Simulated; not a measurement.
# TlBr (Pm-3m): further runs

One crystal, TlBr, is run at these levels: RPBE+D3(BJ), PBE; tasks: relaxation of cell and atoms, single point.

Everything below comes from runs of the program. Logs are shortened: lines on timing, memory, paths and dates and some standing lists are left out, and cuts for length are marked.

## 1. Starting point

Symmetry: Pm-3m, No. 221, cubic system. The conventional cell has a = 3.980 Å, b = 3.980 Å, c = 3.980 Å, α = 90.00°, β = 90.00°, γ = 90.00°. Around Tl (site symmetry m-3m) lie 8 Br at 3.45 Å. Br (site symmetry m-3m) is surrounded by 8 Tl at 3.45 Å.

## 2. Relaxation of cell and atoms, RPBE+D3(BJ)

Contents of input.yaml:

```yaml
crystal:
  lattice:
    - [3.98, 0.0, 0.0]
    - [0.0, 3.98, 0.0]
    - [0.0, 0.0, 3.98]
  atoms:
    - { symbol: Tl, position: [0.0, 0.0, 0.0] }
    - { symbol: Br, position: [0.5, 0.5, 0.5] }
hamiltonian:
  xc: rpbe
  pseudopotentials: { kind: paw }
  dispersion: d3bj
kpoints:
  mp_grid: { grid: [7, 7, 7] }
scf:
  occupations: { method: fermi_dirac, width: 0.05 }
output:
  forces: true
  stress: true
relax:
  f_tol: 0.01
  max_steps: 40
  cell: { stress_tol: 0.05 }
```

Potentials or basis: built-in PAW.

Run with:

```sh
> dft run input.yaml --threads 2 --pin off --max-ram 5632MiB --backend cpu --events-out ev --progress --plain --runs-dir out
```

Output:

```text
Warning: RAYON_NUM_THREADS=2 ignored (pool sized by the plan → 2); use --threads N
Engine: dft, x86_64-unknown-linux-gnu
Pseudopotentials: kind: paw
Pseudopotential: Tl, paw, valence charge 13, recommended cutoff 420 eV (normal), Tl.paw
Pseudopotential: Br, paw, valence charge 7, recommended cutoff 420 eV (normal), Br.paw
Functional definition: RPBE
  parameter kappa = 0.804
  parameter beta = 0.06672455060314922
  exchange = rpbe_x(kappa = kappa, mu = beta*pi^2/3)
  correlation = pbe_c(beta = beta)
Crystal: 2 atoms, lattice volume = 63.045 Å³
Basis set: ecut = 420 eV, 1237 PW (Γ), exchange–correlation on 54×54×54 points (8 copies of the dense FFT grid, shifted against one another)
Bands: 14, of which v1, the nominal top of the filled ones, is band 10 counted from 1 (9 counted from 0)
Symmetry: 48 space group operations
Space group: Pm-3m (ITA 221), of the structure as read, at distance tolerance 4.0e-5 Å
k-points: 20 of 343
Non-local potential: Tl, projectors of the file, l = 0: 2, l = 1: 2, l = 2: 2, l = 3: 1
Non-local potential: Br, projectors of the file, l = 0: 2, l = 1: 2, l = 2: 2
PAW form: soft (Blöchl's): semilocal exchange-correlation on the pseudo side does not see the compensation charge
PAW frozen core: Tl, regenerated for the run's functional, and the local potential with it (the file was generated under x = pbe(κ = 0.804, μ = 0.2195149727645171), c = pbe(β = 0.06672455060314922))
PAW frozen core: Br, regenerated for the run's functional, and the local potential with it (the file was generated under x = pbe(κ = 0.804, μ = 0.2195149727645171), c = pbe(β = 0.06672455060314922))
PAW one-centre angular grid: Tl, 590 points (default); XC on 64 Gauss nodes
PAW one-centre angular grid: Br, 110 points (default); XC on 64 Gauss nodes
Initial density: superposition of atomic densities (neutral atoms: chi_scale 0, normalization atom), corrected by the library's trained network
Initial wavefunctions: pseudopotential atomic-orbital guess
Functional: x = rpbe, c = pbe(β = 0.06672455060314922)
SCF iter   1: F=—  HF=-14252.689670 eV  |F-HF|=—  |Δ(HF+E_count)|=         —  Δρ=2.77e-3  dr2=7.63e-3  ethr=1.77e-3  ⟨swp⟩=6.2  Hψ=1601  notcnv=0
preconditioner: auto → Resta (q_TF=auto, 2.253 Å⁻¹)  ε∞=3.5  [insulator: Δε(μ)=2.432 eV  Ē_g=13.185 eV  σ=0.050 eV  W_gap=1.00  n_scr=18 (ndim 8)  ℏωp=20.9 eV  f_vac=0.000  D(μ)=0.00/eV (n_scr^D=0)  ε∞_Penn≈3.5]
SCF iter   2: F=—  HF=-14252.687812 eV  |F-HF|=—  |Δ(HF+E_count)|=   1.86e-3  Δρ=1.03e-3  dr2=5.62e-4  ethr=3.81e-5  ⟨swp⟩=2.8  Hψ=631  notcnv=0
SCF iter   3: F=—  HF=-14252.687801 eV  |F-HF|=—  |Δ(HF+E_count)|=   1.08e-5  Δρ=4.70e-4  dr2=1.21e-4  ethr=2.81e-6  ⟨swp⟩=2.2  Hψ=487  notcnv=0
SCF iter   4: F=—  HF=-14252.687859 eV  |F-HF|=—  |Δ(HF+E_count)|=   5.81e-5  Δρ=1.57e-4  dr2=2.26e-5  ethr=6.06e-7  ⟨swp⟩=2.6  Hψ=493  notcnv=0
SCF iter   5: F=—  HF=-14252.687867 eV  |F-HF|=—  |Δ(HF+E_count)|=   8.11e-6  Δρ=2.83e-5  dr2=9.46e-7  ethr=1.13e-7  ⟨swp⟩=2.0  Hψ=384  notcnv=0
SCF iter   6: F=-14252.687868 eV  HF=-14252.687868 eV  |F-HF|=1.44e-8  |Δ(HF+E_count)|=   7.19e-7  Δρ=3.23e-6  dr2=9.00e-9  ethr=5.00e-10  ⟨swp⟩=5.0  Hψ=1100  notcnv=0
WARN: dispersion: an atom stands within reach of a switch of its C6 between two reference coordination numbers of its element: through that C6 alone, e_disp changes by 0.025 eV or more while the distances to its neighbours run over a stretch of 0.05 Å that contains this geometry (sites counted from 0 in the run's list of atoms or, in a supercell that it derives, in that cell's: here a list of 2) — site 0 (Tl): coordination number 3.036 (about 2.57 to 3.50 with every neighbour 0.05 Å farther or nearer), switch near 2.436 between the references 2.942 (weight 0.99) and 1.930 (weight 0.01), e_disp changing by some 0.08 eV. This is how the published method behaves, and the energy and the forces stay consistent. Where you compare this geometry's total energy with another's, compare their components.e_disp too, and, where the geometries are yours to choose, keep both on one side of the switch, which a site's coordination number tells: a relaxation that ends in reach of it can search the other side under relax.adjacent_minimum: search, except where no move that the cell, the constraints and the symmetry allow carries the atom there
SCF 1 converged in 6 iterations: F = -14252.687868 eV  dr2 = 9.00e-9
relax step   1: F+E_penalty+E_count = -14252.68786823 eV  Δ(F+E_penalty+E_count) = +0.000e0 eV  max|allowed force component| = 7.889e-30 eV/Å  Δτ_max = 0.0000 Å  P = -7.348 GPa  Ω = 63.045 Å³  (6 SCF iters, dr2 threshold 1.00e-7 eV, accepted)
Crystal: 2 atoms, lattice volume = 54.338 Å³
Basis set: ecut = 420 eV, 1045 PW (Γ), exchange–correlation on 54×54×54 points (8 copies of the dense FFT grid, shifted against one another)
Initial density: handed on by an earlier stage of this run
Initial wavefunctions: those handed on with the density
iter 1 solved again at ethr=1.50e-4 eV; its pass at ethr=3.10e-3 eV (dr2=2.99e-2 eV) is discarded
SCF iter   1: F=—  HF=-14253.094622 eV  |F-HF|=—  |Δ(HF+E_count)|=         —  Δρ=4.43e-3  dr2=2.99e-2  ethr=1.50e-4  ⟨swp⟩=1.6  Hψ=2095  notcnv=0
preconditioner: auto → none  [insulator: Δε(μ)=1.983 eV  Ē_g=13.619 eV  σ=0.050 eV  W_gap=1.00  n_scr=6 (ndim 8)  ℏωp=22.5 eV  f_vac=0.000  D(μ)=0.00/eV (n_scr^D=0)  ε∞_Penn≈3.7]
SCF iter   2: F=—  HF=-14253.083940 eV  |F-HF|=—  |Δ(HF+E_count)|=   1.07e-2  Δρ=2.25e-3  dr2=2.36e-3  ethr=1.50e-4  ⟨swp⟩=3.1  Hψ=557  notcnv=0
SCF iter   3: F=—  HF=-14253.083376 eV  |F-HF|=—  |Δ(HF+E_count)|=   5.65e-4  Δρ=7.99e-4  dr2=3.16e-4  ethr=1.18e-5  ⟨swp⟩=2.5  Hψ=553  notcnv=0
SCF iter   4: F=—  HF=-14253.083358 eV  |F-HF|=—  |Δ(HF+E_count)|=   1.76e-5  Δρ=1.11e-4  dr2=5.06e-6  ethr=1.58e-6  ⟨swp⟩=2.0  Hψ=459  notcnv=0
SCF iter   5: F=—  HF=-14253.083393 eV  |F-HF|=—  |Δ(HF+E_count)|=   3.46e-5  Δρ=2.15e-5  dr2=2.32e-7  ethr=2.53e-8  ⟨swp⟩=2.0  Hψ=480  notcnv=0
SCF iter   6: F=-14253.083393 eV  HF=-14253.083393 eV  |F-HF|=3.09e-9  |Δ(HF+E_count)|=   3.40e-7  Δρ=2.66e-6  dr2=2.56e-9  ethr=1.00e-9  ⟨swp⟩=5.0  Hψ=1034  notcnv=0
SCF 2 converged in 6 iterations: F = -14253.083393 eV  dr2 = 2.56e-9
relax step   2: F+E_penalty+E_count = -14253.08339302 eV  Δ(F+E_penalty+E_count) = -3.955e-1 eV  max|allowed force component| = 2.136e-31 eV/Å  Δτ_max = 0.0000 Å  P = -6.159 GPa  Ω = 54.338 Å³  energy of the carried Pulay correction = +1.499e-3 eV  (6 SCF iters, dr2 threshold 2.00e-7 eV, accepted)
Crystal: 2 atoms, lattice volume = 46.408 Å³
Basis set: ecut = 420 eV, 925 PW (Γ), exchange–correlation on 54×54×54 points (8 copies of the dense FFT grid, shifted against one another)
iter 1 solved again at ethr=1.04e-4 eV; its pass at ethr=3.10e-3 eV (dr2=2.09e-2 eV) is discarded
SCF iter   1: F=—  HF=-14253.268168 eV  |F-HF|=—  |Δ(HF+E_count)|=         —  Δρ=4.26e-3  dr2=2.14e-2  ethr=1.04e-4  ⟨swp⟩=1.7  Hψ=2186  notcnv=0
preconditioner: auto → none  [insulator: Δε(μ)=1.226 eV  Ē_g=14.161 eV  σ=0.050 eV  W_gap=1.00  n_scr=6 (ndim 8)  ℏωp=24.4 eV  f_vac=0.000  D(μ)=0.00/eV (n_scr^D=0)  ε∞_Penn≈4.0]
SCF iter   2: F=—  HF=-14253.260629 eV  |F-HF|=—  |Δ(HF+E_count)|=   7.54e-3  Δρ=2.27e-3  dr2=1.77e-3  ethr=1.04e-4  ⟨swp⟩=2.8  Hψ=545  notcnv=0
SCF iter   3: F=—  HF=-14253.260286 eV  |F-HF|=—  |Δ(HF+E_count)|=   3.43e-4  Δρ=8.14e-4  dr2=2.78e-4  ethr=8.84e-6  ⟨swp⟩=2.5  Hψ=509  notcnv=0
SCF iter   4: F=—  HF=-14253.260285 eV  |F-HF|=—  |Δ(HF+E_count)|=   9.32e-7  Δρ=2.58e-4  dr2=2.24e-5  ethr=1.39e-6  ⟨swp⟩=2.1  Hψ=479  notcnv=0
SCF iter   5: F=—  HF=-14253.260288 eV  |F-HF|=—  |Δ(HF+E_count)|=   2.93e-6  Δρ=4.14e-5  dr2=6.10e-7  ethr=1.12e-7  ⟨swp⟩=2.4  Hψ=484  notcnv=0
SCF iter   6: F=-14253.260289 eV  HF=-14253.260289 eV  |F-HF|=5.84e-9  |Δ(HF+E_count)|=   6.79e-7  Δρ=3.00e-6  dr2=2.74e-9  ethr=1.00e-9  ⟨swp⟩=5.0  Hψ=1051  notcnv=0
SCF 3 converged in 6 iterations: F = -14253.260289 eV  dr2 = 2.74e-9
relax step   3: F+E_penalty+E_count = -14253.26028897 eV  Δ(F+E_penalty+E_count) = -1.769e-1 eV  max|allowed force component| = 6.574e-31 eV/Å  Δτ_max = 0.0000 Å  P = +0.309 GPa  Ω = 46.408 Å³  energy of the carried Pulay correction = +3.262e-3 eV  (6 SCF iters, dr2 threshold 2.00e-7 eV, accepted)
Crystal: 2 atoms, lattice volume = 46.734 Å³
iter 1 solved again at ethr=2.07e-7 eV; its pass at ethr=3.10e-3 eV (dr2=4.14e-5 eV) is discarded
SCF iter   1: F=—  HF=-14253.260396 eV  |F-HF|=—  |Δ(HF+E_count)|=         —  Δρ=1.75e-4  dr2=3.56e-5  ethr=2.07e-7  ⟨swp⟩=3.3  Hψ=2076  notcnv=0
preconditioner: auto → none  [insulator: Δε(μ)=1.315 eV  Ē_g=14.091 eV  σ=0.050 eV  W_gap=1.00  n_scr=6 (ndim 8)  ℏωp=24.3 eV  f_vac=0.000  D(μ)=0.00/eV (n_scr^D=0)  ε∞_Penn≈4.0]
SCF iter   2: F=—  HF=-14253.260391 eV  |F-HF|=—  |Δ(HF+E_count)|=   5.30e-6  Δρ=9.85e-5  dr2=3.43e-6  ethr=1.78e-7  ⟨swp⟩=2.8  Hψ=459  notcnv=0
SCF iter   3: F=—  HF=-14253.260390 eV  |F-HF|=—  |Δ(HF+E_count)|=   4.92e-7  Δρ=3.54e-5  dr2=5.50e-7  ethr=1.71e-8  ⟨swp⟩=2.2  Hψ=479  notcnv=0
SCF iter   4: F=-14253.260390 eV  HF=-14253.260390 eV  |F-HF|=4.51e-9  |Δ(HF+E_count)|=   4.38e-8  Δρ=1.69e-5  dr2=1.10e-7  ethr=1.00e-9  ⟨swp⟩=5.0  Hψ=1027  notcnv=0
SCF 4 converged in 4 iterations: F = -14253.260390 eV  dr2 = 1.10e-7
relax step   4: F+E_penalty+E_count = -14253.26039010 eV  Δ(F+E_penalty+E_count) = -1.011e-4 eV  max|allowed force component| = 1.315e-31 eV/Å  Δτ_max = 0.0000 Å  P = -0.125 GPa  Ω = 46.734 Å³  energy of the carried Pulay correction = +3.180e-3 eV  (4 SCF iters, dr2 threshold 2.00e-7 eV, accepted)
Crystal: 2 atoms, lattice volume = 46.639 Å³
iter 1 solved again at ethr=1.49e-8 eV; its pass at ethr=3.10e-3 eV (dr2=2.98e-6 eV) is discarded
SCF iter   1: F=—  HF=-14253.260446 eV  |F-HF|=—  |Δ(HF+E_count)|=         —  Δρ=4.41e-5  dr2=2.47e-6  ethr=1.49e-8  ⟨swp⟩=3.2  Hψ=2076  notcnv=0
preconditioner: auto → none  [insulator: Δε(μ)=1.302 eV  Ē_g=14.101 eV  σ=0.050 eV  W_gap=1.00  n_scr=6 (ndim 8)  ℏωp=24.3 eV  f_vac=0.000  D(μ)=0.00/eV (n_scr^D=0)  ε∞_Penn≈4.0]
SCF iter   2: F=—  HF=-14253.260451 eV  |F-HF|=—  |Δ(HF+E_count)|=   5.32e-6  Δρ=2.17e-5  dr2=1.70e-7  ethr=1.23e-8  ⟨swp⟩=2.7  Hψ=468  notcnv=0
SCF iter   3: F=-14253.260451 eV  HF=-14253.260451 eV  |F-HF|=3.85e-9  |Δ(HF+E_count)|=   4.02e-8  Δρ=7.90e-6  dr2=2.53e-8  ethr=1.95e-10  ⟨swp⟩=5.0  Hψ=1031  notcnv=0
SCF 5 converged in 3 iterations: F = -14253.260451 eV  dr2 = 2.53e-8
relax step   5: F+E_penalty+E_count = -14253.26045107 eV  Δ(F+E_penalty+E_count) = -6.097e-5 eV  max|allowed force component| = 9.162e-31 eV/Å  Δτ_max = 0.0000 Å  P = -0.002 GPa  Ω = 46.639 Å³  energy of the carried Pulay correction = +3.203e-3 eV  (3 SCF iters, dr2 threshold 3.91e-8 eV, accepted)
Basis set: ecut = 420 eV, 925 PW (Γ), exchange–correlation on 50×50×50 points (8 copies of the dense FFT grid, shifted against one another)
Initial wavefunctions: pseudopotential atomic-orbital guess (no wavefunctions were taken with the density)
iter 1 solved again at ethr=2.65e-7 eV; its pass at ethr=3.10e-3 eV (dr2=5.30e-5 eV) is discarded
SCF iter   1: F=—  HF=-14253.258461 eV  |F-HF|=—  |Δ(HF+E_count)|=         —  Δρ=2.81e-4  dr2=5.45e-6  ethr=2.65e-7  ⟨swp⟩=4.3  Hψ=2637  notcnv=0
SCF iter   2: F=—  HF=-14253.258485 eV  |F-HF|=—  |Δ(HF+E_count)|=   2.40e-5  Δρ=1.38e-4  dr2=1.10e-6  ethr=2.73e-8  ⟨swp⟩=2.2  Hψ=446  notcnv=0
SCF iter   3: F=—  HF=-14253.258490 eV  |F-HF|=—  |Δ(HF+E_count)|=   4.65e-6  Δρ=2.81e-5  dr2=6.33e-8  ethr=5.50e-9  ⟨swp⟩=2.5  Hψ=465  notcnv=0
SCF iter   4: F=—  HF=-14253.258490 eV  |F-HF|=—  |Δ(HF+E_count)|=   2.49e-7  Δρ=4.02e-6  dr2=5.47e-9  ethr=3.17e-10  ⟨swp⟩=2.0  Hψ=470  notcnv=0
SCF iter   5: F=—  HF=-14253.258490 eV  |F-HF|=—  |Δ(HF+E_count)|=   1.70e-9  Δρ=1.67e-6  dr2=2.73e-10  ethr=2.74e-11  ⟨swp⟩=2.3  Hψ=469  notcnv=0
SCF iter   6: F=-14253.258490 eV  HF=-14253.258490 eV  |F-HF|=9.09e-12  |Δ(HF+E_count)|=   1.32e-9  Δρ=1.58e-7  dr2=1.97e-12  ethr=1.00e-12  ⟨swp⟩=4.8  Hψ=1481  notcnv=0
SCF 6 converged in 6 iterations: F = -14253.258490 eV  dr2 = 1.97e-12
relax step   6: F+E_penalty+E_count = -14253.25848997 eV  Δ(F+E_penalty+E_count) = +1.961e-3 eV  max|allowed force component| = 1.315e-31 eV/Å  Δτ_max = 0.0000 Å  P = -0.036 GPa  Ω = 46.639 Å³  stress off target by 3.64e-2 GPa  SCF on the basis re-selected at this cell (its energy is not comparable with the rows above)  (6 SCF iters)
basis re-selected at this cell: Δ(F+E_penalty+E_count) = +1.961e-3 eV, ΔP = -0.035 GPa vs the last step (what re-selecting the basis moved, of the pressure what is left beyond the Pulay correction that the steps carried, after the strain that the cell walked since its last selection, with what the two solves' SCF thresholds leave and, on support functions, any second-order correction that the steps lacked; it is no measure of the basis error at this ecutwfc). The dense FFT grid was sized anew with the basis: this SCF ran on 25×25×25 points, the steps before it on 27×27×27, so part of this shift can come from that change (see relax.cell in the input reference). This SCF's stress stands 3.64e-2 GPa from its target on what of the cell is left free (relax.cell.stress_tol is 5.00e-2 GPa) and its largest allowed force component is 1.31e-31 eV/Å (relax.f_tol is 1.00e-2 eV/Å): within both
SCF converged after 6 iterations
Free energy (F): -14253.258490 eV
Harris-Foulkes:  -14253.258490 eV  (|F-HF|=9.09e-12)
Internal energy: -14253.258490 eV  (E = F + TS)
E sigma→0 (E₀):  -14253.258490 eV
Entropy (-TS):   -0.000000 eV (-0.000 meV/atom)
Fermi energy:    10.450412 eV
--- Per-component energies (eV) ---
  E_band       = 33.270169
  E_kinetic    = 471.659177
  E_local      = -1005.989079  (includes V_loc(G=0)·N_el)
  E_nonlocal   = 388.241724
  E_hartree    = 354.571627
  E_xc         = -499.801657
  E_vxc        = -249.661697  (∫ρ·V_xc dr)
  E_paw        = -12428.894166  (= ΣΔE_a)
  E_vpaw       = -280.123254  (= ΣTr[D̂ρ^β])
  E_aug_tail   = 0.000035  (compensation charges beyond the density's cutoff)
  E_ewald      = -1529.109288
  E_disp       = -3.976387  (pairwise vdW)
  E_core_change = 0.039525  (= ΣΔE_core)
  E_smearing   = -0.000000  (= −TS)
  E_closure    = 0.000000  (closes the sum)
  Σ components = -14253.258490   (vs F -14253.258490, Δ=0.00e0)
--- Forces (eV/Å), atoms counted from 1 ---
  atom   1  Tl    -0.00000000     0.00000000    -0.00000000
  atom   2  Br    -0.00000000     0.00000000     0.00000000
  max |Σ_I F_I| component: 2.63e-31 eV/Å
--- Stress (GPa, compression-positive) ---
       -0.036377      -0.000000      -0.000000
       -0.000000      -0.036377       0.000000
        0.000000       0.000000      -0.036377
  P = ⅓ Tr σ = -0.0364 GPa (-0.364 kbar)
--- Relaxed structure (5 steps of the walk, 5 accepted, 1 SCFs on fresh bases) ---
  F+E_penalty+E_count = -14253.25848997 eV   max|allowed force component| = 1.315e-31 eV/Å   (the final SCF, on the basis selected at the relaxed cell)
  cell:  # Å, volume = 46.6395 Å³
    - [3.59957496183735, -1.8617322795743282e-33, 0.0]
    - [1.9259299443872356e-34, 3.5995749618373494, -2.5679065925163143e-34]
    - [2.567906592516314e-34, -2.5679065925163143e-34, 3.5995749618373494]
  atoms:
    - { symbol: Tl, position: [-3.2260133071807257e-35, -8.065033267947289e-36, 3.209108449236324e-48] }
    - { symbol: Br, position: [0.5, 0.49999999999999994, 0.49999999999999994] }
```

Wall time 7.5 s (2 threads of Intel Xeon at 2.50GHz (Skylake/Cascade Lake), shared host); peak memory 0.34 GiB.

Results:

- Free energy: -14253.2585 eV
- Relaxed volume: 23.32 Å³/atom
- Relaxed cell: a = 3.600 Å, b = 3.600 Å, c = 3.600 Å, α = 90.00°, β = 90.00°, γ = 90.00°
- Space group after relaxing (to 0.05 Å): Pm-3m (No. 221)
- Energy gained by relaxing: 285.3 meV/atom
- Ionic steps: 6
- Pressure after relaxing: 0.0 GPa
- Band gap on the k mesh: 1.30 eV

Step by step:
```
step  energy change (eV)  largest force (eV/Å)  volume (Å³)
   1              0.0000                0.0000        63.04
   2             -0.3955                0.0000        54.34
   3             -0.5724                0.0000        46.41
   4             -0.5725                0.0000        46.73
   5             -0.5726                0.0000        46.64
   6             -0.5706                0.0000        46.64
```

Final structure:
```yaml
crystal:
  lattice:
    - [3.59957, 0.00000, 0.00000]
    - [0.00000, 3.59957, 0.00000]
    - [0.00000, 0.00000, 3.59957]
  atoms:
    - { symbol: Tl, position: [0.00000, 0.00000, 0.00000] }
    - { symbol: Br, position: [0.50000, 0.50000, 0.50000] }
```

Caveat: the volume moved by over 15 %; odd divisions of the mesh miss points on the zone boundary, where band edges often lie, so the gap on the mesh can be too wide; the plane-wave basis is chosen anew once the cell has moved, so the energies of steps on either side of that aren't comparable; spin-orbit coupling is left out, which as a rule narrows the gap of such compounds by several tenths of an eV; the volume moved by -26 % from the deposited cell, more than functionals usually miss; the PAW data sets come from PBE, with cores solved anew for the run's functional, which leaves a small shift of forces and pressure.

(Continued in part 2 of 2.)
